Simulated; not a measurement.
Geometry optimisation: input, command and trajectory.

```yaml
crystal:
  lattice:
    - [0.0, 4.3490622915, 4.3490622915]
    - [4.3490622915, 0.0, 4.3490622915]
    - [4.3490622915, 4.3490622915, 0.0]
  atoms:
    - { symbol: Ba, position: [0.25, 0.25, 0.25] }
    - { symbol: Ba, position: [0.75, 0.75, 0.75] }
    - { symbol: Ca, position: [0.5, 0.5, 0.5] }
    - { symbol: Os, position: [0.0, 0.0, 0.0], spin: 0.91 }
    - { symbol: O, position: [0.7727978434, 0.2272021566, 0.2272021566] }
    - { symbol: O, position: [0.2272021566, 0.7727978434, 0.2272021566] }
    - { symbol: O, position: [0.2272021566, 0.7727978434, 0.7727978434] }
    - { symbol: O, position: [0.7727978434, 0.2272021566, 0.7727978434] }
    - { symbol: O, position: [0.2272021566, 0.2272021566, 0.7727978434] }
    - { symbol: O, position: [0.7727978434, 0.7727978434, 0.2272021566] }
basis:
  ecutwfc: 420
kpoints:
  mp_grid: { grid: [8, 8, 8] }
hamiltonian:
  xc: pbe
scf:
  occupations: { method: gaussian, width: 0.1 }
output:
  forces: true
  stress: true
  eigenvalues: true
  populations: true
magnetization:
  spin_polarized: true
relax:
  adjacent_minimum: "off"
  f_tol: 0.01
  max_steps: 30
```

```bash
dft run input.yaml --threads 2 --pin off --max-ram 5120MiB --backend cpu --events-out ev --progress --plain --runs-dir out
```

Computed with DFT PBE, scalar-relativistic, plane waves, PAW.

The volume is held at 1.1 times that of the relaxed cell.

Of 3 frames 3 are shown, positions in Å and forces in eV/Å; the SCF threshold varies from step to step.

```xyz
10
Lattice="0.0000 4.3491 4.3491 4.3491 0.0000 4.3491 4.3491 4.3491 0.0000" Properties=species:S:1:pos:R:3:forces:R:3 pbc="T T T" step=1 free_energy_over_end_meV_per_atom=1.60
Ba    2.1745    2.1745    2.1745    0.0000    0.0000    0.0000
Ba    6.5236    6.5236    6.5236    0.0000    0.0000    0.0000
Ca    4.3491    4.3491    4.3491    0.0000    0.0000    0.0000
Os    0.0000    0.0000    0.0000    0.0000    0.0000    0.0000
O     1.9762    4.3491    4.3491   -0.3780    0.0000    0.0000
O     4.3491    1.9762    4.3491    0.0000   -0.3780    0.0000
O     6.7219    4.3491    4.3491    0.3780    0.0000    0.0000
O     4.3491    6.7219    4.3491    0.0000    0.3780    0.0000
O     4.3491    4.3491    1.9762    0.0000    0.0000   -0.3780
O     4.3491    4.3491    6.7219    0.0000    0.0000    0.3780
10
Lattice="0.0000 4.3491 4.3491 4.3491 0.0000 4.3491 4.3491 4.3491 0.0000" Properties=species:S:1:pos:R:3:forces:R:3 pbc="T T T" step=2 free_energy_over_end_meV_per_atom=0.00
Ba    2.1745    2.1745    2.1745    0.0000    0.0000    0.0000
Ba    6.5236    6.5236    6.5236    0.0000    0.0000    0.0000
Ca    4.3491    4.3491    4.3491    0.0000    0.0000    0.0000
Os    0.0000    0.0000    0.0000    0.0000    0.0000    0.0000
O     1.9624    4.3491    4.3491   -0.0027    0.0000    0.0000
O     4.3491    1.9624    4.3491    0.0000   -0.0027    0.0000
O     6.7358    4.3491    4.3491    0.0027    0.0000    0.0000
O     4.3491    6.7358    4.3491    0.0000    0.0027    0.0000
O     4.3491    4.3491    1.9624    0.0000    0.0000   -0.0027
O     4.3491    4.3491    6.7358    0.0000    0.0000    0.0027
10
Lattice="0.0000 4.3491 4.3491 4.3491 0.0000 4.3491 4.3491 4.3491 0.0000" Properties=species:S:1:pos:R:3:forces:R:3 pbc="T T T" step=3 free_energy_over_end_meV_per_atom=0.00
Ba    2.1745    2.1745    2.1745    0.0000    0.0000    0.0000
Ba    6.5236    6.5236    6.5236    0.0000    0.0000    0.0000
Ca    4.3491    4.3491    4.3491    0.0000    0.0000    0.0000
Os    0.0000    0.0000    0.0000    0.0000    0.0000    0.0000
O     1.9624    4.3491    4.3491   -0.0021    0.0000    0.0000
O     4.3491    1.9624    4.3491    0.0000   -0.0021    0.0000
O     6.7358    4.3491    4.3491    0.0021    0.0000    0.0000
O     4.3491    6.7358    4.3491    0.0000    0.0021    0.0000
O     4.3491    4.3491    1.9624    0.0000    0.0000   -0.0021
O     4.3491    4.3491    6.7358    0.0000    0.0000    0.0021
```

It took 64 s on 2 threads of Arm Neoverse V2 (shared host), peak memory 0.75 GiB.

Spin-orbit coupling is left out, which matters for the bands of heavy elements.